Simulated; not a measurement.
Molecular dynamics on a 1×1×1 supercell (6 atoms) of TiO2 (I4_1/amd), relaxed with r2SCAN. Forces come from r2SCAN: Langevin thermostat and barostat (NPT), 1000 K, steps of 3 fs. Classical nuclei, no spin polarisation; a few dozen steps show the first response, not equilibrium.

```yaml
crystal:
  lattice:
    - [-1.8888993355, 1.8888993355, 4.7917223787]
    - [1.8888993355, -1.8888993355, 4.7917223787]
    - [1.8888993355, 1.8888993355, -4.7917223787]
  atoms:
    - { symbol: Ti, position: [0.0, 0.0, 0.0] }
    - { symbol: Ti, position: [0.75, 0.25, 0.5] }
    - { symbol: O, position: [0.2072852706, 0.2072852706, 0.0] }
    - { symbol: O, position: [0.9572852706, 0.4572852706, 0.5] }
    - { symbol: O, position: [0.5427147294, 0.0427147294, 0.5] }
    - { symbol: O, position: [0.7927147294, 0.7927147294, 0.0] }
kpoints:
  mp_grid: { grid: [6, 6, 6] }
hamiltonian:
  xc: r2scan
scf:
  occupations: { method: fermi_dirac, width: 0.086 }
md:
  ensemble: npt_langevin
  temperature: 1000
  timestep: 3.0
  n_steps: 30
  initial_velocities: maxwell_boltzmann
  seed: 9895
```

Command: `dft run input.yaml --threads 4 --pin off --max-ram 4608MiB --backend cpu --events-out ev --progress --plain --runs-dir out`. It ended after 7.6 min on 4 threads of Arm Neoverse N1, on a shared host; peak host memory 0.83 GiB.

```tsv
step	t (fs)	T (K)	free energy F from step 0 (meV/atom)	kinetic energy (meV/atom)	pressure (GPa)	volume (Å³/atom)	largest force (eV/Å)
0	0	833	0.0	107.7	1.02	11.40	0.00
1	3	732	7.2	94.6	0.25	11.40	0.67
2	6	583	25.1	75.3	0.11	11.40	1.20
3	9	491	49.5	63.4	0.40	11.41	1.82
4	12	246	72.2	31.7	0.54	11.42	2.28
5	15	238	83.4	30.7	0.47	11.43	2.44
6	18	285	83.1	36.9	-0.20	11.45	2.26
7	21	448	74.5	57.9	-0.88	11.45	1.88
8	24	565	62.0	73.0	-1.27	11.45	1.78
9	27	670	50.1	86.7	-1.26	11.45	1.63
10	30	747	42.3	96.6	-0.89	11.45	1.49
11	33	851	39.2	110.0	-0.07	11.46	1.31
12	36	879	46.0	113.6	1.27	11.46	1.39
13	39	804	66.4	103.9	3.25	11.47	2.13
14	42	608	94.3	78.6	5.09	11.47	2.66
15	45	425	116.9	54.9	6.09	11.48	2.78
16	48	495	123.8	64.0	6.21	11.49	2.66
17	51	646	112.6	83.5	5.13	11.49	2.49
18	54	835	97.9	107.9	3.52	11.50	2.17
```

The temperature starts at 833 K, is lowest at step 5 (238 K, 15 fs) and ends at 835 K. The atoms start on their lattice sites with kinetic energy alone, so much of it first passes into potential energy. The first value is 5/6 of the setting, since velocities are drawn without the motion of the centre of mass and T is counted over all atoms. The job's limit cut the run after 18 of 30 steps.

Positions (Å) and forces (eV/Å) at step 18:
```
cell (Å): -1.895 1.895 4.806; 1.895 -1.895 4.806; 1.895 1.895 -4.806
Ti   0.191  -0.004   0.064    -0.238  -0.976  -0.193
Ti  -0.016   1.811   2.414     0.662  -0.160   1.774
O    0.223  -0.174   2.167    -0.082   1.679  -1.370
O    0.124   1.717   4.360    -0.565  -0.024   1.953
O   -0.109   1.761   0.559     0.643   0.169  -1.610
O    0.126   0.083   7.758    -0.420  -0.689  -0.554
```
